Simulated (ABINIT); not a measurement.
Runs of ABINIT 10.8.3 (patched build) on TiAu. It takes space group P-6m2 (No. 187, hexagonal). Conventional cell: a = 2.986 Å, b = 2.986 Å, c = 4.554 Å, α = 90.00°, β = 90.00°, γ = 120.00°. Au (site symmetry -6m2) has 6 Ti at 2.86 Å and 6 Au at 2.99 Å as nearest neighbours. Ti (site symmetry -6m2) is surrounded by 6 Au at 2.86 Å and 6 Ti at 2.99 Å. Measurements of this composition are mostly on another form, of space group No. 51.

```csv
task,level,potentials or basis,cell,cutoff (eV),fine-grid cutoff,cell freedom (optcell),cutoff smearing ecutsm (Ha),optimiser (ionmov),force stop (Ha/bohr),gap on the mesh (eV),pressure (GPa),relaxed volume (Å³/atom),largest force (eV/Å)
single point,PBE,JTH PAW PBE v2.0,as given,544,1088.46 eV,-,-,-,-,none,(a),-,-
relaxation of cell and atoms,PBEsol,JTH PAW PBE v2.0,relaxed,544,1088.46 eV,2,0.5,2,0.0001,none,0.0,16.58,-
relaxation of cell and atoms,LDA,JTH PAW LDA v2.0,relaxed,544,1088.46 eV,2,0.5,2,0.0001,none,0.0,16.02,-
single point,PBE,JTH PAW PBE v2.0,"atoms moved at random, drawn with an rms of 0.05 Å",544,1088.46 eV,-,-,-,-,none,-0.8,-,0.31
band structure,PBEsol,PseudoDojo NC SR PBEsol v0.4.1 standard,as given,1143,-,-,-,-,-,none,-7.4,-,-
single point,PBEsol,PseudoDojo NC SR PBEsol v0.4.1 standard,"atoms moved at random, drawn with an rms of 0.05 Å",1143,-,-,-,-,-,none,-7.2,-,0.28
```

Alike in all rows: no spin polarisation; k mesh 10 × 10 × 6; smearing fermi-dirac 0.05 eV.

**Question.** Fill in the values left out.

**Answer.** (a) -1.0.

Caveats: the PAW data sets were made with another functional, which shifts forces and pressure a little (some runs); spin-orbit coupling is left out, which moves the levels of the heavy elements (some runs).

A k mesh can miss the band edges, and the runs leave out spin-orbit coupling on Au.

A gap of «none» marks a metal or a gap under the smearing width.

The runs don't all hold the same shells in valence.

Wall time of the runs with 2 atoms in the input: PBE single point (2 runs), 77 s to 6.4 min each; PBEsol band structure, 4 min; LDA cell relaxation, 6.7 min; PBEsol cell relaxation, 6.7 min; PBEsol single point, 14 min. They ran on one thread of Arm Neoverse V1 or Intel Xeon Platinum 8488C (Sapphire Rapids). Launch command: `abinit run.abi > log 2>&1`. This isn't a like-for-like benchmark. The hosts were shared with other jobs, which can slow a run.
